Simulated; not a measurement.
Runs of the program on SrCo2P2. The structure is tetragonal, space group I4/mmm (No. 139). The conventional cell has a = 3.794 Å, b = 3.794 Å, c = 11.610 Å, α = 90.00°, β = 90.00°, γ = 90.00°. Sr (site symmetry 4/mmm) has 8 P at 3.18 Å and 8 Co at 3.47 Å as nearest neighbours. Co (site symmetry -4m2) has 4 P at 2.24 Å as nearest neighbours. Around P (site symmetry 4mm) lie 4 Co at 2.24 Å.

```csv
spin,k mesh,gap on the mesh (eV),pressure (GPa),moment (μB),largest force (eV/Å)
"collinear, antiferromagnetic start",10 × 10 × 10,none,-2.2,0.68,0.61
"collinear, ferromagnetic start",10 × 10 × 10,none,-2.2,0.68,0.61
off,10 × 10 × 10,none,(a),-,0.49
"collinear, ferrimagnetic start",10 × 10 × 10,none,-2.2,0.68,0.61
"non-collinear, random start",7 × 7 × 7,none,-2.2,0.71,0.58
"collinear, random start",10 × 10 × 10,none,-2.2,0.68,0.61
```

Alike in all rows: task single point; level PBE; potentials or basis built-in PAW; cell as given; cutoff (eV) 420; smearing fermi-dirac 0.05 eV.

Fill in the values left out.

(a) -2.5.

Caveats: the starting moments weren't kept (some runs).

A k mesh can miss the band edges, and the runs leave out spin-orbit coupling on Sr.

A gap of «none» marks a metal or a gap under the smearing width.

Cost: 6 timed runs behind this (PBE single point; inputs of 5 atoms) took 8.9 to 67 s of wall time each (median 57 s), on 2 threads of Arm Neoverse V2. Launch command: `dft run input.yaml --threads 2 --pin off --max-ram 5632MiB --backend cpu --events-out ev --progress --plain --runs-dir out`. The hosts were shared with other jobs. The program was a development build.
